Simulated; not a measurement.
**YS: vacancy hop by nudged elastic band**

The input file (plane waves):

```yaml
crystal:
  lattice:
    - [0.0, 5.484404, 5.484404]
    - [5.484404, 0.0, 5.484404]
    - [5.484404, 5.484404, 0.0]
  atoms:
    - { symbol: "Y", position: [0.25021569, 0.2485431, 0.25006558] }
    - { symbol: S, position: [-5.264e-05, -0.00504217, 0.00116089] }
    - { symbol: "Y", position: [0.24759085, 0.25631912, 0.74618919] }
    - { symbol: S, position: [-0.00448042, 0.00476942, 0.50145377] }
    - { symbol: "Y", position: [0.24932766, 0.75048635, 0.25246664] }
    - { symbol: S, position: [0.00046373, 0.50058632, 0.00099126] }
    - { symbol: "Y", position: [0.25224253, 0.7514411, 0.74925203] }
    - { symbol: S, position: [-0.00281501, 0.50179252, 0.50592763] }
    - { symbol: S, position: [0.49934997, -0.00241327, 0.00394287] }
    - { symbol: "Y", position: [0.74930783, 0.24945842, 0.74487598] }
    - { symbol: S, position: [0.50388386, -0.00294666, 0.49557278] }
    - { symbol: "Y", position: [0.75303679, 0.74819568, 0.25284164] }
    - { symbol: S, position: [0.49980234, 0.49625816, 0.00074182] }
    - { symbol: "Y", position: [0.75102537, 0.74561482, 0.75244708] }
    - { symbol: S, position: [0.50724023, 0.49911522, 0.50137604] }
kpoints:
  mp_grid: { grid: [2, 2, 2] }
magnetization:
  spin_polarized: false
scf:
  occupations: { method: fermi_dirac, width: 0.1 }
hamiltonian:
  pseudopotentials: { kind: paw }
  xc: pbe
basis:
  ecutwfc: 420
neb:
  images: 3
  relax_end_points: true
  climbing: true
  f_tol: 0.05
  max_iterations: 40
  order_check: false
  final_atoms:
    - { symbol: "Y", position: [-0.24826337, 0.25403985, 0.2502835] }
    - { symbol: S, position: [-5.264e-05, -0.00504217, 0.00116089] }
    - { symbol: "Y", position: [0.24759085, 0.25631912, 0.74618919] }
    - { symbol: S, position: [-0.00448042, 0.00476942, 0.50145377] }
    - { symbol: "Y", position: [0.24932766, 0.75048635, 0.25246664] }
    - { symbol: S, position: [0.00046373, 0.50058632, 0.00099126] }
    - { symbol: "Y", position: [0.25224253, 0.7514411, 0.74925203] }
    - { symbol: S, position: [-0.00281501, 0.50179252, 0.50592763] }
    - { symbol: S, position: [0.49934997, -0.00241327, 0.00394287] }
    - { symbol: "Y", position: [0.74930783, 0.24945842, 0.74487598] }
    - { symbol: S, position: [0.50388386, -0.00294666, 0.49557278] }
    - { symbol: "Y", position: [0.75303679, 0.74819568, 0.25284164] }
    - { symbol: S, position: [0.49980234, 0.49625816, 0.00074182] }
    - { symbol: "Y", position: [0.75102537, 0.74561482, 0.75244708] }
    - { symbol: S, position: [0.50724023, 0.49911522, 0.50137604] }
```

Run with:

```bash
dft run input.yaml --threads 4 --pin off --max-ram 8192MiB --backend cpu --events-out ev --progress --plain --runs-dir out
```

Origin of the cell: a database entry, scaled a little.

The cell is 2×2×2 cells of YS with one Y taken out; atom 1 (Y) hops into the empty site, 3.84 Å away before the end points are relaxed. All atoms were shaken by about 0.02 Å first.

Output (shortened):

```
SCF iter   1: F=—  HF=-34188.240229 eV  Δρ=2.48e-3  dr2=6.20e-2
SCF iter   2: F=—  HF=-34188.217729 eV  Δρ=1.07e-3  dr2=1.20e-2
SCF iter   3: F=—  HF=-34188.216749 eV  Δρ=7.05e-4  dr2=3.01e-3
[… 2 lines left out …]
SCF iter   6: F=—  HF=-34188.215729 eV  Δρ=1.41e-5  dr2=1.09e-6
SCF iter   7: F=—  HF=-34188.215729 eV  Δρ=5.21e-6  dr2=1.53e-7
SCF iter   8: F=-34188.215729 eV  HF=-34188.215729 eV  Δρ=1.83e-6  dr2=1.77e-8
NEB iter   1: max|band force component| = 1.247e1 eV/Å  barrier→ = 11.2525 eV  barrier← = 11.2525 eV  Δτ_max = 0.2000 Å  (45 SCF iters)
NEB iter   2: max|band force component| = 6.010e0 eV/Å  barrier→ = 5.7013 eV  barrier← = 5.7013 eV  Δτ_max = 0.1697 Å  (26 SCF iters)
NEB iter   3: max|band force component| = 1.920e0 eV/Å  barrier→ = 3.5988 eV  barrier← = 3.5988 eV  Δτ_max = 0.1161 Å  (25 SCF iters)
NEB iter   4: max|band force component| = 3.548e-1 eV/Å  barrier→ = 3.2645 eV  barrier← = 3.2645 eV  CI = image 2  Δτ_max = 0.0844 Å  (22 SCF iters)
NEB iter   5: max|band force component| = 2.069e-1 eV/Å  barrier→ = 3.1731 eV  barrier← = 3.1731 eV  CI = image 2  Δτ_max = 0.0242 Å  (22 SCF iters)
NEB iter   6: max|band force component| = 1.284e-1 eV/Å  barrier→ = 3.1642 eV  barrier← = 3.1642 eV  CI = image 2  Δτ_max = 0.0147 Å  (19 SCF iters)
NEB iter   7: max|band force component| = 7.916e-2 eV/Å  barrier→ = 3.1614 eV  barrier← = 3.1614 eV  CI = image 2  Δτ_max = 0.0461 Å  (16 SCF iters)
NEB iter   8: max|band force component| = 2.626e-2 eV/Å  barrier→ = 3.1572 eV  barrier← = 3.1572 eV  CI = image 2  Δτ_max = 0.0000 Å  (19 SCF iters)
--- NEB band (5 images, 8 band iterations, 194 SCF iterations, 66 more in tests of the images' electronic states and relaxations of end points) ---
  forward barrier  = 3.157205 eV
  backward barrier = 3.157205 eV
  lagrangian_above_aufbau_ev (what the smearing adds, to first order; not taken off the barriers): saddle image -0.132727 eV, end points -0.109264 and -0.109291 eV
  climbing image's point = of an order that was not read
  energies are F+E_penalty+E_count in eV, relative to image 0
  image     s (Å)  Δ vs image 0  max|band force component| (eV/Å)
      0    0.0000      0.000000                                 —
      1    1.1120      1.484736                          7.385e-3
  *   2    2.2239      3.157205                          2.626e-2
      3    3.3358      1.484823                          7.375e-3
      4    4.4477     -0.000000                                 —
```

The converged band:

```csv
image,path over all atoms (Å),ΔF (eV),Y x,y,z (Å)
0,0.00,0.000,2.82,2.75,2.74
1,1.11,1.485,2.85,2.13,2.12
2,2.22,3.157,3.09,1.38,1.37
3,3.34,1.485,2.85,0.63,0.62
4,4.45,0.000,2.83,0.01,0.00
```

Relaxed start, forces in eV/Å:

```xyz
15
Lattice="0.000 5.484 5.484 5.484 0.000 5.484 5.484 5.484 0.000" Properties=species:S:1:pos:R:3:forces:R:3 pbc="T T T" image=0
Y     2.823    2.748    2.742    0.000    0.000    0.000
S     0.022    0.006   -0.001    0.000    0.000    0.000
Y     5.485    5.410    2.742    0.000    0.000    0.000
S     2.743    2.727   -0.001    0.000    0.000    0.000
Y     5.485    2.748    5.403    0.000    0.000    0.000
S     2.743    0.006    2.720    0.000    0.000    0.000
Y     8.227    5.490    5.484    0.000    0.000    0.000
S     5.485    2.748    2.742    0.000    0.000    0.000
S     0.001    2.748    2.742    0.000    0.000    0.000
Y     5.485    8.232    5.564    0.000    0.000   -0.001
S     2.743    5.490    2.763    0.000    0.000    0.000
Y     5.485    5.570    8.226    0.000    0.000    0.000
S     2.743    2.769    5.484    0.000    0.000    0.000
Y     8.147    8.232    8.226    0.000    0.000    0.000
S     5.464    5.490    5.484    0.000    0.000    0.000
```

Highest image (2), forces in eV/Å:

```xyz
15
Lattice="0.000 5.484 5.484 5.484 0.000 5.484 5.484 5.484 0.000" Properties=species:S:1:pos:R:3:forces:R:3 pbc="T T T" image=2
Y     3.091    1.377    1.372   -0.026    0.000    0.000
S     0.109    0.095    0.089    0.000    0.008    0.008
Y     5.393    5.432    2.802   -0.001    0.008   -0.008
S     2.651    3.081   -0.332    0.004   -0.005    0.004
Y     5.393    2.807    5.426   -0.001   -0.008    0.008
S     2.651   -0.326    3.075    0.004    0.004   -0.005
Y     8.201    5.671    5.666   -0.002    0.015    0.015
S     5.316    2.622    2.616    0.010    0.007    0.007
S     0.109    2.659    2.654    0.000   -0.008   -0.008
Y     5.586    8.371    5.347    0.009   -0.002    0.002
S     2.746    5.374    2.860   -0.008    0.014   -0.014
Y     5.586    5.352    8.365    0.009    0.002   -0.002
S     2.746    2.865    5.368   -0.008   -0.014    0.014
Y     8.201    8.052    8.047   -0.002   -0.015   -0.015
S     5.316    5.617    5.611    0.010   -0.007   -0.007
```

Relaxed end, forces in eV/Å:

```xyz
15
Lattice="0.000 5.484 5.484 5.484 0.000 5.484 5.484 5.484 0.000" Properties=species:S:1:pos:R:3:forces:R:3 pbc="T T T" image=4
Y     2.825    0.006    0.002    0.000    0.000    0.000
S     0.003    0.006    0.002    0.000    0.000    0.000
Y     5.487    5.491    2.825    0.000    0.000    0.000
S     2.745    2.748    0.023    0.000    0.000    0.000
Y     5.487    2.829    5.486    0.000    0.000    0.000
S     2.745    0.028    2.744    0.000    0.000    0.000
Y     8.149    5.491    5.486    0.000    0.000    0.000
S     5.466    2.748    2.744    0.000    0.000    0.000
S     0.024    2.748    2.744    0.000    0.000    0.000
Y     5.487    8.153    5.486    0.000    0.000    0.000
S     2.745    5.469    2.744    0.000    0.000    0.000
Y     5.487    5.491    8.148    0.000    0.000    0.000
S     2.745    2.748    5.465    0.000    0.000    0.000
Y     8.229    8.233    8.229    0.000    0.000    0.000
S     5.487    5.491    5.486    0.000    0.000    0.000
```

Barrier of this path: 3.16 eV forwards, 3.16 eV backwards, after 8 band iterations.

Caveats: no moments, though an odd count or open d shells may carry them; the k mesh is coarse if the cell is a metal; a small cell with a neutral vacancy and no spin, whose shape can make like sites unlike; the cell is held at a rescaled volume, and strain moves barriers; the hop was drawn among near neighbours and need not be the easiest path; few images and a loose tolerance, and neither the top nor the ends were tested for their order.

The run took 2.4 min on 4 threads of Arm Neoverse V1, with other jobs on the host, peak memory 1.4 GiB, from the program's own first density.
